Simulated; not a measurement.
An input (plane waves, PAW) for ZnSe that has something wrong with it:

```yaml
crystal:
  lattice:
    - [0.0, 2.8664229066, 2.8664229066]
    - [2.8664229066, 0.0, 2.8664229066]
    - [2.8664229066, 2.8664229066, 0.0]
  atoms:
    - { symbol: Zn, position: [0.0, 0.0, 0.0] }
    - { symbol: Se, position: [0.75, 0.75, 0.75] }
basis:
  ecutwfc: 420
  ecutrho_ratio: 4
kpoints:
  mp_grid: { grid: [10, 10, 10] }
hamiltonian:
  xcs: pbe
scf:
  occupations: { method: gaussian, width: 0.05 }
  max_iter: 60
output:
  forces: true
  stress: true
```

Launched as:
```sh
dft run input.yaml --threads 4 --pin off --max-ram 7168MiB --backend cpu --events-out ev --progress --plain --runs-dir out
```

Question: What is wrong with it?

Answer: A misspelt key. Against the sound input: hamiltonian.xc: "xc" → "xcs" (the cap on iterations is only a precaution).

What the program printed:

```
Error: YAML parse error: error: line 15 column 3: unknown field `xcs`, expected one of xc, dispersion, noncollinear_xc, pseudopotentials, hubbard, deformation_potential_offset, integrals
  --> <input>:15:3
   |
```

The input was refused before any iteration. It ran for 0.02 s on 4 threads of Arm Neoverse V2 (shared host), peak memory 0.021 GiB. The run before the change (PBE, 420 eV, 10×10×10 mesh) gave:

```tsv
run	P (GPa)	gap on the mesh (eV)	cell moment (μB)	largest force component (eV/Å)
sound	0.0	1.15	–	0.000
```

The chain of runs began from a cell as deposited in COD, expanded in volume.

Of that run: Semilocal functionals underestimate band gaps, commonly by a third or more.
